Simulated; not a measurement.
## Telling polymorphs of MgAl₂S₄ apart by 33S

The numbers come from a DFT calculation (r2SCAN, plane waves and PAW, scalar-relativistic, 500 eV cutoff). Q(33S) = -69.40 mb, I = 3/2. The cells come from the Materials Project (computed, not necessarily observed phases), with the atoms as given. Spin–orbit coupling is left out.

**Question.** Rank the structures by their largest 33S |C_Q|, smallest first.
A. Pnma, 28 atoms in the cell run; S sites: (1) 3 Al at 2.23–2.45 Å, 1 Mg at 2.59 Å. (2) 3 Al at 2.26–2.44 Å, 1 Mg at 2.59 Å. (3) 2 Al at 2.23–2.44 Å, 2 Mg at 2.59–2.64 Å.
B. Fd-3m, 14 atoms in the cell run; S site: 1 Mg at 2.41 Å, 3 Al at 2.43 Å

**Answer.** B (2.79 MHz), A (8.98 MHz).

Run times: of two timed runs behind this, the shorter needed 16 s of wall time and the longer 2.1 min, on one thread of Intel Xeon 6975P-C (Granite Rapids) or Intel Xeon Platinum 8488C (Sapphire Rapids). Shared hosts; development build.
